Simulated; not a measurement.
A relaxation computed with an electronic-structure code, from input to last step.

```yaml
crystal:
  lattice:
    - [4.6580049289, 0.0, 0.0]
    - [0.0, 5.663, 0.0]
    - [-2.1201494568, 0.0, 6.6313204025]
  atoms:
    - { symbol: K, position: [0.8483, 0.75, 0.7106] }
    - { symbol: K, position: [0.1517, 0.25, 0.2894] }
    - { symbol: S, position: [0.5755, 0.75, 0.1722] }
    - { symbol: S, position: [0.4245, 0.25, 0.8278] }
    - { symbol: O, position: [0.6677, 0.9637, 0.3109] }
    - { symbol: O, position: [0.3323, 0.4637, 0.6891] }
    - { symbol: O, position: [0.3323, 0.0363, 0.6891] }
    - { symbol: O, position: [0.6677, 0.5363, 0.3109] }
    - { symbol: F, position: [0.2182, 0.75, 0.1186] }
    - { symbol: F, position: [0.7818, 0.25, 0.8814] }
basis:
  ecutwfc: 420
kpoints:
  mp_grid: { grid: [4, 4, 4] }
hamiltonian:
  xc: pbesol
scf:
  occupations: { method: gaussian, width: 0.1 }
  lower_state_search: "off"
output:
  forces: true
  stress: true
  eigenvalues: true
relax:
  adjacent_minimum: "off"
  f_tol: 0.04
  max_steps: 70
  cell: { stress_tol: 0.4 }
```

```bash
dft run input.yaml --threads 1 --pin off --max-ram 2560MiB --backend cpu --events-out ev --progress --plain --runs-dir out
```

All numbers below come from DFT PBEsol, scalar-relativistic, plane waves, PAW.

Of 7 frames 7 are shown, positions in Å and forces in eV/Å; the SCF threshold varies from step to step. Steps run on the plane waves of an earlier cell, with a Pulay correction in the pressure. The basis is chosen afresh for the last frame, the zero of the energies, and at times for earlier ones too; energy and pressure step there, also at an unchanged geometry.

```xyz
10
Lattice="4.6580 0.0000 0.0000 0.0000 5.6630 0.0000 -2.1201 0.0000 6.6313" Properties=species:S:1:pos:R:3:forces:R:3 pbc="T T T" step=1 free_energy_over_end_meV_per_atom=70.64 pressure_GPa=-0.33
K     2.4448    4.2473    4.7122   -0.0134    0.0000   -0.3645
K     0.0930    1.4158    1.9191    0.0134    0.0000    0.3645
S     2.3156    4.2473    1.1419    3.5379    0.0000    3.0356
S     0.2223    1.4158    5.4894   -3.5379    0.0000   -3.0356
O     2.4510    5.4574    2.0617   -0.4514   -0.8350   -1.3666
O     0.0869    2.6259    4.5696    0.4514   -0.8350    1.3666
O     0.0869    0.2056    4.5696    0.4514    0.8350    1.3666
O     2.4510    3.0371    2.0617   -0.4514    0.8350   -1.3666
F     0.7649    4.2473    0.7865   -2.5464    0.0000   -0.3472
F     1.7729    1.4158    5.8448    2.5464    0.0000    0.3472
10
Lattice="4.5866 0.0000 0.0119 0.0000 5.7261 0.0000 -2.0707 0.0000 6.6628" Properties=species:S:1:pos:R:3:forces:R:3 pbc="T T T" step=2 free_energy_over_end_meV_per_atom=35.72 pressure_GPa=0.12
K     2.4186    4.2946    4.5487   -0.0103    0.0000    0.0711
K     0.0972    1.4315    2.1260    0.0103    0.0000   -0.0711
S     2.3401    4.2946    1.1542    2.2144    0.0000    1.8879
S     0.1757    1.4315    5.5205   -2.2144    0.0000   -1.8879
O     2.4147    5.5086    2.0544   -0.2493   -0.5472   -0.8640
O     0.1012    2.6456    4.6203    0.2493   -0.5472    0.8640
O     0.1012    0.2175    4.6203    0.2493    0.5472    0.8640
O     2.4147    3.0805    2.0544   -0.2493    0.5472   -0.8640
F     0.7755    4.2946    0.7296   -1.6996    0.0000   -0.2909
F     1.7404    1.4315    5.9451    1.6996    0.0000    0.2909
10
Lattice="4.5315 0.0000 0.0395 0.0000 5.7929 0.0000 -2.0063 0.0000 6.6884" Properties=species:S:1:pos:R:3:forces:R:3 pbc="T T T" step=3 free_energy_over_end_meV_per_atom=13.76 pressure_GPa=0.31
K     2.4135    4.3447    4.5840   -0.0137    0.0000    0.1601
K     0.1117    1.4482    2.1439    0.0137    0.0000   -0.1601
S     2.3803    4.3447    1.1976    0.9275    0.0000    0.7634
S     0.1449    1.4482    5.5303   -0.9275    0.0000   -0.7634
O     2.3883    5.5579    2.0729   -0.0548   -0.1301   -0.3542
O     0.1369    2.6615    4.6551    0.0548   -0.1301    0.3542
O     0.1369    0.2350    4.6551    0.0548    0.1301    0.3542
O     2.3883    3.1314    2.0729   -0.0548    0.1301   -0.3542
F     0.7825    4.3447    0.6907   -0.8180    0.0000   -0.1674
F     1.7427    1.4482    6.0373    0.8180    0.0000    0.1674
10
Lattice="4.5241 0.0000 0.0365 0.0000 5.7865 0.0000 -2.0072 0.0000 6.6354" Properties=species:S:1:pos:R:3:forces:R:3 pbc="T T T" step=4 free_energy_over_end_meV_per_atom=2.79 pressure_GPa=0.37
K     2.3711    4.3399    4.6471    0.0071    0.0000    0.0429
K     0.1458    1.4466    2.0248   -0.0071    0.0000   -0.0429
S     2.3889    4.3399    1.1690    0.3589    0.0000    0.2183
S     0.1280    1.4466    5.5029   -0.3589    0.0000   -0.2183
O     2.4090    5.5530    2.0257   -0.0198    0.0732   -0.0750
O     0.1079    2.6598    4.6463    0.0198    0.0732    0.0750
O     0.1079    0.2335    4.6463    0.0198   -0.0732    0.0750
O     2.4090    3.1267    2.0257   -0.0198   -0.0732   -0.0750
F     0.7217    4.3399    0.7015   -0.3258    0.0000   -0.0472
F     1.7952    1.4466    5.9704    0.3258    0.0000    0.0472
10
Lattice="4.5638 0.0000 0.0174 0.0000 5.7552 0.0000 -2.0525 0.0000 6.5940" Properties=species:S:1:pos:R:3:forces:R:3 pbc="T T T" step=5 free_energy_over_end_meV_per_atom=-0.14 pressure_GPa=0.16
K     2.3766    4.3164    4.6759    0.0089    0.0000   -0.0084
K     0.1346    1.4388    1.9354   -0.0089    0.0000    0.0084
S     2.3741    4.3164    1.1845    0.0748    0.0000    0.0613
S     0.1372    1.4388    5.4269   -0.0748    0.0000   -0.0613
O     2.4152    5.5335    2.0281   -0.0005    0.0499   -0.0330
O     0.0960    2.6559    4.5832    0.0005    0.0499    0.0330
O     0.0960    0.2217    4.5832    0.0005   -0.0499    0.0330
O     2.4152    3.0993    2.0281   -0.0005   -0.0499   -0.0330
F     0.6477    4.3164    0.7705   -0.0611    0.0000   -0.0231
F     1.8635    1.4388    5.8408    0.0611    0.0000    0.0231
10
Lattice="4.6015 0.0000 0.0112 0.0000 5.7211 0.0000 -2.0785 0.0000 6.5964" Properties=species:S:1:pos:R:3:forces:R:3 pbc="T T T" step=6 free_energy_over_end_meV_per_atom=-0.25 pressure_GPa=-0.02
K     2.3935    4.2908    4.6686    0.0022    0.0000    0.0062
K     0.1295    1.4303    1.9389   -0.0022    0.0000   -0.0062
S     2.3933    4.2908    1.1678   -0.0131    0.0000   -0.0129
S     0.1297    1.4303    5.4398    0.0131    0.0000    0.0129
O     2.4324    5.5104    2.0073   -0.0017    0.0140    0.0139
O     0.0906    2.6498    4.6003    0.0017    0.0140   -0.0139
O     0.0906    0.2107    4.6003    0.0017   -0.0140   -0.0139
O     2.4324    3.0713    2.0073   -0.0017   -0.0140    0.0139
F     0.6546    4.2908    0.7510    0.0199    0.0000    0.0150
F     1.8684    1.4303    5.8565   -0.0199    0.0000   -0.0150
10
Lattice="4.6015 0.0000 0.0112 0.0000 5.7211 0.0000 -2.0785 0.0000 6.5964" Properties=species:S:1:pos:R:3:forces:R:3 pbc="T T T" step=7 free_energy_over_end_meV_per_atom=0.00 pressure_GPa=-0.04
K     2.3935    4.2908    4.6686    0.0022    0.0000    0.0062
K     0.1295    1.4303    1.9389   -0.0022    0.0000   -0.0062
S     2.3933    4.2908    1.1678   -0.0126    0.0000   -0.0136
S     0.1297    1.4303    5.4398    0.0126    0.0000    0.0136
O     2.4324    5.5104    2.0073   -0.0019    0.0140    0.0142
O     0.0906    2.6498    4.6003    0.0019    0.0140   -0.0142
O     0.0906    0.2107    4.6003    0.0019   -0.0140   -0.0142
O     2.4324    3.0713    2.0073   -0.0019   -0.0140    0.0142
F     0.6546    4.2908    0.7510    0.0200    0.0000    0.0152
F     1.8684    1.4303    5.8565   -0.0200    0.0000   -0.0152
```

It took 93 s on 1 thread of Intel(R) Xeon(R) Platinum 8375C CPU @ 2.90GHz (Ice Lake) (shared host), peak memory 0.53 GiB.

The k mesh is coarse.